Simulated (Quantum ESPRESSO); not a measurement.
# Sn2Pt under changes of volume

One of the cells (22.102 Å³/atom); the others are scaled copies at fixed shape and fractional positions:

```
Pt Sn
1.0
     0.00000    3.21250    3.21250
     3.21250    0.00000    3.21250
     3.21250    3.21250    0.00000
Pt Sn
1 2
Direct
  0.00000 0.00000 0.00000
  0.75000 0.75000 0.75000
  0.25000 0.25000 0.25000
```

| Quantity | Value |
| --- | --- |
| Program | Quantum ESPRESSO 7.5 |
| Functional | PBEsol |
| Potentials or basis | GBRV 1.5 PBEsol |
| Cutoff | 925 eV |
| Density cutoff | 7401 eV |
| k mesh | 7 × 7 × 7 |
| Occupations | fermi-dirac, width 0.05 eV |
| Spin | no spin polarisation |

| volume (Å³/atom) | energy over the lowest point (meV/atom) | pressure (GPa) |
| --- | --- | --- |
| 20.776 | 47.30 | 9.8 |
| 21.218 | 23.90 | 6.6 |
| 21.660 | 8.77 | 3.8 |
| 22.102 | 1.08 | 1.3 |
| 22.544 | 0.00 | -0.9 |
| 22.986 | ? | ? |
| 23.428 | 14.73 | -4.6 |

Question: What does the run at 22.986 Å³/atom give?

Answer: Energy over the lowest point 4.78 meV/atom; pressure -2.9 GPa.

Worked out: A Birch-Murnaghan fit of order 3 (a polynomial in V^(-2/3)) to the other rows has its minimum at 22.40 Å³/atom with B0 = V·E''(V) = 112 GPa and B' = 4.9. It gives 4.75 meV/atom at 22.986 Å³/atom, against the run's 4.78, and -dE/dV = -2.7 GPa, against -2.9.

Energies are extrapolated to zero smearing.

Run times: 7 timed runs behind this (PBEsol single point; inputs of 3 atoms) took 42 to 50 s of wall time each (median 45 s), on 2 MPI ranks of Arm Neoverse V2. Launch command: `OMP_NUM_THREADS=1 mpirun -n 2 pw.x -nk 2 -in pw.in > pw.out`. The hosts were shared with other jobs, which can slow a run.
